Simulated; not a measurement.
# Relaxing SiB3

Level of theory: DFT PBE, scalar-relativistic, plane waves, PAW. Cutoff 420 eV, Γ-centred k mesh, Gaussian smearing, no spin polarisation in the final step.

A relaxed cell is given with its space group left out.

```
CELL_PARAMETERS angstrom
-4.18857 6.29286 3.11117
4.18857 -6.29286 3.11117
4.18857 6.29286 -3.11117
ATOMIC_POSITIONS crystal
Si 0.31375 0.33295 0.51921
Si 0.68625 0.20546 0.01921
Si 0.84795 0.00225 0.84570
Si 0.31375 0.79454 0.98079
Si 0.68625 0.66705 0.48079
Si 0.65655 0.00225 0.65430
Si 0.34345 0.99775 0.34570
Si 0.15205 0.99775 0.15430
B 0.14906 0.72330 0.42576
B 0.11511 0.39209 0.50170
B 0.60961 0.38660 0.00170
B 0.88489 0.60791 0.49830
B 0.85094 0.27670 0.57424
B 0.88489 0.38660 0.27698
B 0.15347 0.48001 0.32331
B 0.65670 0.83016 0.17669
B 0.34330 0.16984 0.82331
B 0.20245 0.27670 0.92576
B 0.60961 0.60791 0.22302
B 0.84653 0.16984 0.32654
B 0.84653 0.51999 0.67669
B 0.11511 0.61340 0.72302
B 0.34084 0.27180 0.06904
B 0.70277 0.27180 0.43096
B 0.65670 0.48001 0.82654
B 0.39039 0.61340 0.99830
B 0.15347 0.83016 0.67346
B 0.65916 0.72820 0.93096
B 0.29723 0.72820 0.56904
B 0.39039 0.39209 0.77698
B 0.79755 0.72330 0.07424
B 0.34330 0.51999 0.17346
```

The zero of energy is the elements' standard structures at the same level; no fitted shifts are applied.

Task: What space group does it have?

Result: Imma (No. 74). Conventional cell: a = 8.377 Å, b = 12.586 Å, c = 6.222 Å. Si on Wyckoff site i (4 atoms of the primitive cell) has 2 B at 2.04 Å, 1 Si at 2.34 Å and 2 Si at 2.59 Å; around Si on Wyckoff site h (4 atoms of the primitive cell) lie 2 B at 1.98–2.01 Å, 1 Si at 2.41 Å and 2 Si at 2.59 Å; B on Wyckoff site h (4 atoms of the primitive cell) has 5 B at 1.75–1.80 Å and 1 Si at 1.98 Å; B on Wyckoff site j (8 atoms of the primitive cell) has 5 B at 1.75–1.85 Å and 1 Si at 2.04 Å.

Task: What is its formation energy per atom?

Result: -0.040 eV/atom.

Task: Is it a metal?

Result: No, the gap on the 6×6×6 mesh is 1.43 eV.

The final run used a 6×6×6 mesh on its 32-atom cell and 0.02 eV smearing.

Cost: 2 runs of about 16 core-minutes in all, on Arm Neoverse N1 (shared hosts).